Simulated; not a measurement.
# EuMn2As2 (P-3m1): single point with PBE

Aim: the single point of EuMn2As2 with PBE.

All numbers are computed with an electronic-structure code; they aren't measurements. Logs are shortened: lines on timing, memory, paths and dates and some standing lists are left out, and cuts for length are marked.

## Step 1: Starting point

The structure is trigonal, space group P-3m1 (No. 164). The conventional cell has a = 4.287 Å, b = 4.287 Å, c = 7.225 Å, α = 90.00°, β = 90.00°, γ = 120.00°. Eu (site symmetry -3m) is surrounded by 6 As at 3.11 Å. As (site symmetry 3m) is surrounded by 4 Mn at 2.60 to 2.62 Å. Mn (site symmetry 3m) has 4 As at 2.60 to 2.62 Å as nearest neighbours.

## Step 2: Single point, PBE, collinear spin, ferromagnetic start

Contents of input.yaml:

```yaml
crystal:
  lattice:
    - [4.287, 0.0, 0.0]
    - [-2.1435, 3.712650906, 0.0]
    - [0.0, 0.0, 7.225]
  atoms:
    - { symbol: Eu, position: [0.0, 0.0, 0.0], spin: 8.5 }
    - { symbol: As, position: [0.6666666667, 0.3333333333, 0.74] }
    - { symbol: As, position: [0.3333333333, 0.6666666667, 0.26] }
    - { symbol: Mn, position: [0.6666666667, 0.3333333333, 0.38], spin: 5.5 }
    - { symbol: Mn, position: [0.3333333333, 0.6666666667, 0.62], spin: 5.5 }
hamiltonian:
  xc: pbe
  pseudopotentials: { kind: paw }
magnetization:
  spin_polarized: true
kpoints:
  mp_grid: { grid: [7, 7, 4] }
scf:
  occupations: { method: fermi_dirac, width: 0.05 }
output:
  forces: true
  stress: true
  eigenvalues: true
  write_density: true
  write_potential: true
  elf: true
  volumetric_format: npy
```

Potentials or basis: built-in PAW.

On the command line:

```console
dft run input.yaml --threads 2 --pin off --max-ram 5120MiB --backend cpu --events-out ev --progress --plain --runs-dir out
```

The program printed:

```text
Warning: where an SCF of this run starts from atoms to list the orders of its open shells, Eu (site 0, from 0) starts with 6.32 μB on its 4f shell and 0.68 μB on its 5d shell, in the place of the 8.50 μB that the deck gives it: its open shells can hold no more by Hund's first rule. To start from spheres of the given moment, type scf.initial_density.shell_occupations: []
Warning: where an SCF of this run starts from atoms to list the orders of its open shells, Mn (sites 3, 4, from 0) starts with 5.00 μB on its 3d shell, in the place of the 5.50 μB that the deck gives it: its open shells can hold no more by Hund's first rule. To start from spheres of the given moment, type scf.initial_density.shell_occupations: []
Warning: RAYON_NUM_THREADS=2 ignored (pool sized by the plan → 2); use --threads N
Engine: dft, aarch64-unknown-linux-gnu
Pseudopotentials: kind: paw
Pseudopotential: Eu, paw, valence charge 17, recommended cutoff 420 eV (normal), Eu.paw
Pseudopotential: As, paw, valence charge 15, recommended cutoff 420 eV (normal), As.paw
Pseudopotential: Mn, paw, valence charge 15, recommended cutoff 420 eV (normal), Mn.paw
Functional definition: PBE
  parameter kappa = 0.804
  parameter beta = 0.06672455060314922
  exchange = pbe_x(kappa = kappa, mu = beta*pi^2/3)
  correlation = pbe_c(beta = beta)
Crystal: 5 atoms, lattice volume = 114.994 Å³
Basis set: ecut = 420 eV, 2251 PW (Γ), exchange–correlation on 60×60×100 points (8 copies of the dense FFT grid, shifted against one another)
Bands: 58, of which v1, the nominal top of the filled ones, is band 39 counted from 1 (38 counted from 0)
Symmetry: 12 space group operations
Space group: P-3m1 (ITA 164), of the structure as read, at distance tolerance 4.9e-5 Å
Magnetic group: BNS 164.85 (UNI 1315), of the structure as read, at distance tolerance 4.9e-5 Å
k-points: 28 of 196
Non-local potential: Eu, projectors of the file, l = 0: 3, l = 1: 2, l = 2: 2, l = 3: 3
Non-local potential: As, projectors of the file, l = 0: 2, l = 1: 2, l = 2: 3, l = 3: 1
Non-local potential: Mn, projectors of the file, l = 0: 3, l = 1: 2, l = 2: 3, l = 3: 1
PAW form: soft (Blöchl's): semilocal exchange-correlation on the pseudo side does not see the compensation charge
PAW one-centre angular grid: Eu, 590 points (default); XC on 64 Gauss nodes
PAW one-centre angular grid: As, 590 points (default); XC on 64 Gauss nodes
PAW one-centre angular grid: Mn, 590 points (default); XC on 64 Gauss nodes
Initial density: superposition of atomic densities (chi_scale 0.1, normalization cell)
[... 42 lines left out ...]
Magnetization: 15.4036 μB (46.2018 up, 30.7982 down)
Absolute magnetization: 15.6705 μB (∫|ρ↑−ρ↓|, with the PAW one-centre terms)
Spin contamination: 0.1774 ħ² per cell (⟨S²⟩ above its minimum at these occupations)
Per-site moments (μB) at R_I (Å): [(6.756431249389604, 1.2817328381193973), (-0.044523961888429, 1.0729125000000002), (-0.04452396188842914, 1.0729125000000002), (3.860556922454557, 1.0729125000000002), (3.860556922454557, 1.0729125000000002)]
Free energy (F): -26278.689874 eV
Harris-Foulkes:  -26278.689874 eV  (|F-HF|=1.34e-8)
Internal energy: -26278.634327 eV  (E = F + TS)
E sigma→0 (E₀):  -26278.662101 eV
Entropy (-TS):   -0.055547 eV (-11.109 meV/atom)
Fermi energy:    10.831630 eV
--- Per-component energies (eV) ---
  E_band       = -1063.298126
  E_kinetic    = 1160.240783
  E_local      = -10202.702725  (includes V_loc(G=0)·N_el)
  E_nonlocal   = -374.027632
  E_hartree    = 4684.861094
  E_xc         = -559.984282
  E_vxc        = -648.255707  (∫ρ·V_xc dr)
  E_paw        = -12666.559037  (= ΣΔE_a)
  E_vpaw       = -368.269688  (= ΣTr[D̂ρ^β])
  E_aug_tail   = -0.000005  (compensation charges beyond the density's cutoff)
  E_ewald      = -8320.462523
  E_smearing   = -0.055547  (= −TS)
  E_closure    = 0.000000  (closes the sum)
  Σ components = -26278.689874   (vs F -26278.689874, Δ=0.00e0)
--- Forces (eV/Å), atoms counted from 1 ---
  atom   1  Eu     0.00000000     0.00000000     0.00000000
  atom   2  As    -0.00000000     0.00000000    -0.16031317
  atom   3  As     0.00000000    -0.00000000     0.16031317
  atom   4  Mn    -0.00000000     0.00000000    -0.18734662
  atom   5  Mn     0.00000000    -0.00000000     0.18734662
  max |Σ_I F_I| component: 2.78e-17 eV/Å
--- Stress (GPa, compression-positive) ---
       -3.035027       0.000000       0.000000
        0.000000      -3.035027       0.000000
       -0.000000       0.000000      -2.460756
  P = ⅓ Tr σ = -2.8436 GPa (-28.436 kbar)
--- Band table (eV; the first three rows and the last of 56) ---
  k-point 0 ↑: bands = ["-70.6267", "-70.6211", "-39.3933", "-39.3933", "-39.3731", "-39.3731", "-39.3677", "-39.3487", "-30.4824", "-24.3294", "-24.3294", "-24.3293", "-24.3293", "-24.3278", "-24.3275", "-24.3184", "-24.3184", "-24.3182", "-24.3182", "-9.2859", "-9.1730", "-9.1730", "-0.7582", "0.2246", "5.8385", "6.9436", "6.9436", "7.0499", "7.0499", "7.0788", "7.9000", "7.9000", "8.4024", "8.5232", "8.5232", "10.1647", "10.3181", "10.3181", "10.3341", "10.3341", "10.4569", "10.4738", "10.4738", "10.5002", "11.7041", "11.8696", "12.0554", "12.0554", "12.5516", "13.0708", "13.1665", "13.1665", "14.2013", "14.2013", "16.2899", "16.2899", "17.4881", "18.5543"]
  k-point 1 ↑: bands = ["-70.6267", "-70.6211", "-39.3933", "-39.3933", "-39.3731", "-39.3731", "-39.3677", "-39.3487", "-30.4824", "-24.3294", "-24.3294", "-24.3293", "-24.3293", "-24.3278", "-24.3275", "-24.3184", "-24.3184", "-24.3183", "-24.3183", "-9.2865", "-9.1730", "-9.1730", "-0.6387", "0.0617", "5.9938", "6.8854", "6.8854", "7.0738", "7.0993", "7.0993", "7.9404", "7.9404", "8.3841", "8.5022", "8.5022", "10.0992", "10.2776", "10.2776", "10.4418", "10.4418", "10.4490", "10.4789", "10.4789", "10.5002", "10.7960", "11.7294", "11.7294", "12.4046", "13.1036", "13.2272", "13.2272", "13.3545", "14.6381", "14.6381", "16.3865", "16.3865", "16.7555", "18.3015"]
  k-point 2 ↑: bands = ["-70.6267", "-70.6211", "-39.3933", "-39.3933", "-39.3731", "-39.3731", "-39.3677", "-39.3487", "-30.4824", "-24.3294", "-24.3294", "-24.3293", "-24.3293", "-24.3279", "-24.3274", "-24.3183", "-24.3183", "-24.3183", "-24.3183", "-9.2870", "-9.1730", "-9.1730", "-0.3953", "-0.2238", "6.1704", "6.8467", "6.8467", "7.0483", "7.1302", "7.1302", "7.9809", "7.9809", "8.3667", "8.4803", "8.4803", "9.9961", "10.2668", "10.2668", "10.3934", "10.4668", "10.4668", "10.5002", "10.5250", "10.5679", "10.5679", "11.4400", "11.4400", "12.4080", "13.1413", "13.2214", "13.2214", "14.4739", "15.3860", "15.3860", "15.9344", "16.0675", "16.0675", "17.5827"]
  k-point 27 ↓: bands = ["-66.4136", "-66.4124", "-35.2772", "-35.2741", "-35.2450", "-35.2267", "-35.2223", "-35.2143", "-27.4184", "-24.3368", "-24.3367", "-24.3365", "-24.3356", "-24.3328", "-24.3326", "-24.3271", "-24.3270", "-24.3270", "-24.3269", "-7.0552", "-6.9902", "-6.9583", "0.2619", "0.4101", "6.8772", "6.9008", "7.7677", "7.9362", "8.4969", "8.5313", "10.6410", "11.0305", "11.0496", "11.2423", "11.7922", "12.0453", "12.1460", "12.5172", "12.6077", "13.2020", "14.1693", "14.2360", "14.7836", "15.0171", "15.0213", "15.0878", "15.1950", "15.3007", "15.3733", "15.8560", "16.2444", "16.3997", "16.8404", "16.9057", "17.8939", "17.9665", "18.8715", "18.9613"]
```

v_z.tsv:

```text
# z_ang	v_es[eV]	v_tot_up[eV]	v_tot_dn[eV]
# format = dft-planar-average/11
# xc	pbe
# density_cutoff_ev	1680
# datasets	Eu=:simpson_from_first_knot:soft	As=:simpson_from_first_knot:soft	Mn=:simpson_from_first_knot:soft
# lattice	4.287000000	0.000000000	0.000000000
# lattice	-2.143500000	3.712650906	0.000000000
# lattice	0.000000000	0.000000000	7.225000000
# sites	5
# site	63	0.000000000	0.000000000	0.000000000
# site	33	2.143500000	1.237550302	5.346500000
# site	33	0.000000000	2.475100604	1.878500000
# site	25	2.143500000	1.237550302	2.745500000
# site	25	0.000000000	2.475100604	4.479500000
0.000000	2.157707e0	-8.202835e0	-7.463980e0
0.144500	2.464870e0	-7.876990e0	-7.142706e0
0.289000	3.328698e0	-6.928162e0	-6.220586e0
0.433500	4.600391e0	-5.472326e0	-4.826545e0
0.578000	6.074762e0	-3.729142e0	-3.162850e0
0.722500	7.502185e0	-2.013513e0	-1.516241e0
[... 42 lines left out ...]
6.936000	3.328698e0	-6.928162e0	-6.220586e0
7.080500	2.464870e0	-7.876990e0	-7.142706e0
```

It took 38 s on 2 threads of Arm Neoverse V2, shared host; peak memory 0.74 GiB.

What came out:

| Property | Result |
| --- | --- |
| Free energy | -26278.6899 eV |
| Pressure | -2.8 GPa |
| Largest force | 0.187 eV/Å |
| Band gap on the k mesh | none (metal or under the smearing width) |
| Net moment | 15.40 μB per cell |
| Absolute moment | 15.67 μB per cell |
| Site moments | Eu +6.76; As -0.04; Mn +3.86 μB |

Forces in eV/Å, atoms in the order of the input:
```
Eu   0.000  0.000  0.000
As   0.000  0.000 -0.160
As   0.000  0.000  0.160
Mn   0.000  0.000 -0.187
Mn   0.000  0.000  0.187
```

Caveat: the magnetic or orbital state may not be the lowest; spin-orbit coupling is left out, which moves the levels of the heavy elements; without U or exact exchange the f levels are misplaced, which can close gaps and shift moments and volumes; only a ferromagnetic start was run, and an antiferromagnetic order may lie lower in energy. The state reached can hang on the start; a lower one may exist.
